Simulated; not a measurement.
# Structures of SrAl2H2: which is lowest?

Plane-wave DFT with scalar-relativistic PAW potentials, cutoff 420 eV, Γ-centred meshes chosen by cell and gap, Gaussian smearing with energies taken to zero width. Every cell was relaxed (cell and atoms) in a run of its own, within the symmetry of its start. Functional: PBE.

Relaxed structures (starts from databases or built by putting these elements on another compound's sites):
A. P4/mbm, 10 atoms in the computed cell, a = 6.410 Å, c = 4.203 Å; sites (symmetry × multiplicity) Sr 4/m.. × 2, Al m.2m × 4, H m.2m × 4; start: built
B. Fddd, 10 atoms in the computed cell, a = 6.779 Å, b = 9.317 Å, c = 11.876 Å; sites (symmetry × multiplicity) Sr 222 × 8, Al .2. × 16, H ..2 × 16; start: built
C. P-3m1, 5 atoms in the computed cell, a = 4.536 Å, c = 4.710 Å; sites (symmetry × multiplicity) Sr -3m. × 1, Al 3m. × 2, H 3m. × 2; start: database

Problem. Rank them by energy. Could pressure change the order?

Solution.
| structure | group | E − E(lowest) (meV/atom) | V (Å³/atom) | gap on mesh (eV) |
| --- | --- | --- | --- | --- |
| C | P-3m1 | 0.0 | 16.78 | 0.00 |
| A | P4/mbm | 358 | 17.27 | 0.00 |
| B | Fddd | 475 | 18.75 | 0.00 |

C is lowest, 358 meV/atom under A. The lowest is also the densest of these, so pressure wouldn't bring one of the others in at first order. Other structures may lie lower than all of these, and vibrations aren't counted.

Cost: 3 timed runs behind this (PBE cell relaxation; inputs of 5 to 10 atoms) took 24 s to 1.9 min of wall time each, on 1 to 2 threads of Arm Neoverse V2. Launch command of the longest: `dft run input.yaml --threads 1 --pin off --max-ram 2560MiB --backend cpu --events-out ev --progress --plain --runs-dir out`. The hosts were shared, and the program was a development build.
